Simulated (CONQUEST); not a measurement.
Wanted: the native input for a CONQUEST 1.3 run.

* Task: band structure
* Functional: PBEsol
* Potentials or basis: PseudoDojo NC PBEsol, SZP, grid cutoff 100 Ha
* k mesh: 6 × 6 × 2
* Occupations: methfessel-paxton of order 1, width 0.2 eV
* Spin: no spin polarisation
* Solver: diagonalisation
* SCF tolerance: 1e-06

GeS2:

```
Ge S
1.0
     3.48885    0.00000    0.00000
     0.00000    3.43761    0.00000
     0.00000    0.00000   11.54012
Ge S
2 4
Direct
  0.50000 0.50000 0.00000
  0.00000 0.00000 0.50000
  0.00000 0.50000 0.87654
  0.00000 0.50000 0.37654
  0.50000 0.00000 0.62346
  0.50000 0.00000 0.12346
```

The cell comes from a database or a generator and needn't be the stable form of this composition.

The cell isn't the ideal one: edges of the box strained at random at fixed volume.

One way to write it, as run:

Conquest_input

```
IO.Title GeS2
IO.Coordinates coords.dat
IO.FractionalAtomicCoords T
IO.Iprint 2
IO.Iprint_init 1
General.NumberOfSpecies 2
General.PseudopotentialType hamann
AtomMove.TypeOfRun static
AtomMove.FullStress T
Grid.GridCutoff 100
DM.SolutionMethod diagon
Diag.MPMesh F
Diag.kT 0.00734986
minE.SCTolerance 1e-6
Diag.SmearingType 1
Diag.MPOrder 1
SC.MaxIters 100
minE.SelfConsistent F
General.LoadRho T
Diag.KspaceLines T
Diag.NumKptLines 12
Diag.NumKpts 6
IO.writeDOS T
%block ChemicalSpeciesLabel
1 72.610 Ge
2 32.070 S
%endblock
%block Diag.KpointLines
0.000000 0.000000 0.000000
0.000000 -0.500000 0.000000
0.000000 -0.500000 0.000000
-0.500000 -0.500000 0.000000
-0.500000 -0.500000 0.000000
-0.500000 0.000000 0.000000
-0.500000 0.000000 0.000000
0.000000 0.000000 0.000000
0.000000 0.000000 0.000000
0.000000 0.000000 -0.500000
0.000000 0.000000 -0.500000
0.000000 -0.500000 -0.500000
0.000000 -0.500000 -0.500000
-0.500000 -0.500000 -0.500000
-0.500000 -0.500000 -0.500000
-0.500000 0.000000 -0.500000
-0.500000 0.000000 -0.500000
0.000000 0.000000 -0.500000
-0.500000 0.000000 0.000000
-0.500000 0.000000 -0.500000
0.000000 -0.500000 -0.500000
0.000000 -0.500000 0.000000
-0.500000 -0.500000 0.000000
-0.500000 -0.500000 -0.500000
%endblock
```

coords.dat

```
    6.5929766591     0.0000000000     0.0000000000
    0.0000000000     6.4961376438     0.0000000000
    0.0000000000     0.0000000000    21.8076738042
6
  0.5000000000   0.5000000000   0.0000000000 1 T T T
  0.0000000000   0.0000000000   0.5000000000 1 T T T
  0.0000000000   0.5000000000   0.8765436600 2 T T T
  0.0000000000   0.5000000000   0.3765436600 2 T T T
  0.5000000000   0.0000000000   0.6234563400 2 T T T
  0.5000000000   0.0000000000   0.1234563400 2 T T T
```

Conquest_input (of the self-consistent run)

```
IO.Title GeS2
IO.Coordinates coords.dat
IO.FractionalAtomicCoords T
IO.Iprint 2
IO.Iprint_init 1
General.NumberOfSpecies 2
General.PseudopotentialType hamann
AtomMove.TypeOfRun static
AtomMove.FullStress T
Grid.GridCutoff 100
DM.SolutionMethod diagon
Diag.MPMesh T
Diag.GammaCentred T
Diag.MPMeshX 6
Diag.MPMeshY 6
Diag.MPMeshZ 2
Diag.kT 0.00734986
minE.SCTolerance 1e-6
Diag.SmearingType 1
Diag.MPOrder 1
SC.MaxIters 100
IO.AtomChargeOutput T
IO.DumpChargeDensity T
IO.DumpTotPot T
%block ChemicalSpeciesLabel
1 72.610 Ge
2 32.070 S
%endblock
```

Potentials or basis: PseudoDojo NC PBEsol, SZP, grid cutoff 100 Ha.

Command:

```console
$ Conquest   # self-consistent run
$ Conquest   # the run along the path, in the same folder
```

It gave:

- Band gap along the path: 1.01 eV, indirect (least direct gap 1.34 eV)

Caveat: the atomic basis is small; the basis of atomic orbitals isn't converged, which shifts pressures, moduli and gaps.

Wall time 5.3 s on 1 thread of Intel(R) Xeon(R) Platinum 8488C (Sapphire Rapids), on a shared host, peak memory 0.26 GiB.
